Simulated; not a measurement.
Crystal: TiSi.

```
Ti Si
1.0
     3.79895    0.00000    0.00000
     0.00000    1.80670    2.13948
     0.00000   -1.80670    2.13948
Ti Si
1 1
Direct
  0.00000 0.04484 0.04484
  0.50000 0.55666 0.55666
```

The cell comes from a database or a generator and needn't be the stable form of this composition.

Base run:

| Quantity | Value |
| --- | --- |
| Program | unnamed code |
| Functional | BLYP |
| Potentials or basis | built-in PAW |
| Cutoff | 420 eV (not typed: the program's choice for these potentials) |
| k mesh | 7 × 10 × 10 |
| Occupations | fermi-dirac, width 0.05 eV |
| Spin | no spin polarisation |

Its results: band gap on the k mesh none (metal or under the smearing width); pressure 5.9 GPa; largest force 0.029 eV/Å.

Q: After a change of settings the same cell gave: band gap on the k mesh none (metal or under the smearing width); pressure 2.0 GPa; largest force 0.048 eV/Å. Which change was it?
A. functional from BLYP to r2SCAN; cutoff from 420 eV (not typed: the program's choice for these potentials) to 500 eV (not typed: the program's choice for these potentials)
B. functional from BLYP to PBEsol; hubbard terms from none to Ti d U = 6 eV; hubbard projectors from none to ortho-atomic (the default)
C. functional from BLYP to revPBE
D. functional from BLYP to LDA

A: C.

Caveats: the PAW data sets come from PBE, with cores solved anew for the run's functional, which leaves a small shift of forces and pressure.

Run times: 13 timed runs behind this (inputs of 2 atoms) took 4.5 to 14 s of wall time each (median 5.4 s), on 2 threads of Arm Neoverse V1. Among them: PBEsol+U single point (6 runs), 4.5 to 6.6 s each; BLYP band structure, 5.4 s; revPBE band structure, 6.3 s; r2SCAN band structure, 14 s. The times give a sense of scale, and aren't a controlled comparison. The hosts were shared, so the times are rough. The program was a development build.
